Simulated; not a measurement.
# Property card for Mg

These are results of DFT PBE, scalar-relativistic, plane waves, PAW, not measurements.

Settings: cutoff 420 eV, Γ-centred mesh 15×15×8 on the computed 2-atom cell, Gaussian smearing of 0.10 eV; no spin polarisation.

The structure is relaxed at this level of theory with its symmetry kept.

It takes space group P6_3/mmc (No. 194, hexagonal). The conventional cell has a = 3.210 Å, b = 3.210 Å, c = 5.138 Å, α = 90.00°, β = 90.00°, γ = 120.00°. Mg (site symmetry -6m2) has 12 Mg at 3.17 to 3.21 Å as nearest neighbours.

* Volume per atom: 22.93 Å³
* Formation energy from the elements' standard states (uncorrected): -0.001 eV/atom
* Kohn–Sham band gap: none (metal)
* Density of states at the Fermi level: 0.86 states/eV per cell
* Bulk modulus: 36 GPa
* Its pressure derivative: 4.0
* Bader charges (e): Mg (2 in the cell) 0.00

Run times: 7 of the runs behind this (inputs of 2 atoms) needed 5.3 to 20 s of wall time each (median 8.3 s), on one thread of Arm Neoverse V1 (where recorded). Some hosts were shared, so the times are rough. The program was a development build.
